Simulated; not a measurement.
## Si: stiffness from a series of strains

```
CELL_PARAMETERS angstrom
0.00000 2.71547 2.71547
2.71547 0.00000 2.71547
2.71547 2.71547 0.00000
ATOMIC_POSITIONS crystal
Si 0.50000 0.50000 0.50000
Si 0.75000 0.75000 0.75000
```

Atoms are numbered in the order listed.

The cell is a measured one (Crystallography Open Database entry 9011998); the temperature and pressure of the measurement aren't taken into account, and nothing was relaxed.

Level of theory: DFT, PBE, all-electron LAPW, scalar-relativistic.

Settings: a Γ-centred 11×11×11 k mesh, Fermi–Dirac smearing of 0.08 eV, basis error target 0.25 meV/atom, no spin polarisation.

The strain is applied along the Cartesian axes of the cell as listed (the other components stay zero). Fractional coordinates are held (clamped ions).

σ is the change of stress from the unstrained cell, whose pressure is 1.97 GPa (positive in compression); in σ tension is positive, so slopes are stress–strain coefficients at that pressure.

Only quantities that a quadratic follows smoothly over the whole series are listed; rougher ones are left out.

```
    εzz  σzz (GPa)  σxx (GPa)
-0.0300      -4.92      -2.20
-0.0100      -1.62      -0.68
 0.0000       0.00       0.00
 0.0100       1.59       0.62
 0.0200       3.16       1.20
 0.0300       4.69       1.73
```

(1) Fit the series and read off the stiffness at zero strain.

(2) One run, at εzz = -0.0200, is withheld. Predict its row.

Answers

(1) Least-squares fits y = p0 + p1 x + p2 x² to the rows give σzz (GPa): p1 = 160, p2 = -130; σxx (GPa): p1 = 65.4, p2 = -260. So C11 = 160 GPa and C12 = 65 GPa, which gives B = (C11 + 2 C12)/3 = 97 GPa.

(2) The fits give -3.26, -1.42; the run gave -3.26, -1.41.

Timing: 6 timed runs behind this (inputs of 2 atoms) took 7 to 11 s of wall time each (median 10 s), on one thread of Intel Xeon 6975P-C (Granite Rapids), where recorded. Launch command of the longest: `dft run input.yaml --threads 1 --pin off --max-ram 3072MiB --backend cpu --events-out ev --progress --plain --runs-dir out`. Some hosts were shared with other jobs. The program was a development build.
